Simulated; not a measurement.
# Two inputs for Li₂HN

Cell: a Materials Project structure (computed, not necessarily an observed phase).

Space group Pnma (No. 62); a = 7.8392, b = 3.6005, c = 4.9175 Å.

| site | Wyckoff | site symmetry | x | y | z |
| --- | --- | --- | --- | --- | --- |
| Li1 | 4c | .m. | 0.6018 | 0.2500 | 0.0357 |
| Li5 | 4c | .m. | 0.7023 | 0.2500 | 0.5900 |
| H | 4c | .m. | 0.9215 | 0.2500 | 0.1069 |
| N | 4c | .m. | 0.8525 | 0.2500 | 0.2858 |

One atom of each set is listed.

Reference run. Level of theory: DFT, PBE, plane waves and PAW, scalar-relativistic, 420 eV cutoff, Γ-centred 4×8×6 k-points, Fermi–Dirac smearing 0.02 eV.

Problem. The input is changed as follows: `hamiltonian.xc`: pbe → rpbe; `scf.mixing.algorithm`: not typed → msr1; `scf.mixing.beta`: not typed → 0.2; `scf.mixing.ndim`: not typed → 4; `scf.occupations.width`: 0.02 → 0.15. What happens to V_zz (10²¹ V/m²) and η?

Solution. 

```tsv
site	V_zz reference	η reference	V_zz changed	η changed
Li1	-0.099	0.84	-0.10	0.81
Li5	0.40	0.13	0.40	0.12
H	3.71	0.02	3.72	0.02
N	6.03	0.17	6.21	0.16
```

The largest change of V_zz is on N, from 6.03 to 6.21. In per cent, |V_zz| changes by 0 on H, +3 on N (all sites that start above 0.5). The gap of 2.1 eV is far wider than the smearing, so the levels stay full or empty whatever the smearing's form; with a small gap this would fail. SCF iterations: 6 and 8.

On the reference run: With these PAW files V_zz is typically within 2 to 3 % of all-electron values, but misses above 10 % occur on Li.

Timing: of two timed runs behind this (inputs of 16 atoms), the shorter took 16 s of wall time and the longer 26 s, on one thread of Arm Neoverse V2 or Intel Xeon 6975P-C (Granite Rapids). Launch command: `dft run input.yaml --threads 1 --pin off --max-ram 2560MiB --backend cpu --events-out ev --progress --plain --runs-dir out`. The hosts were shared, and the program was a development build.
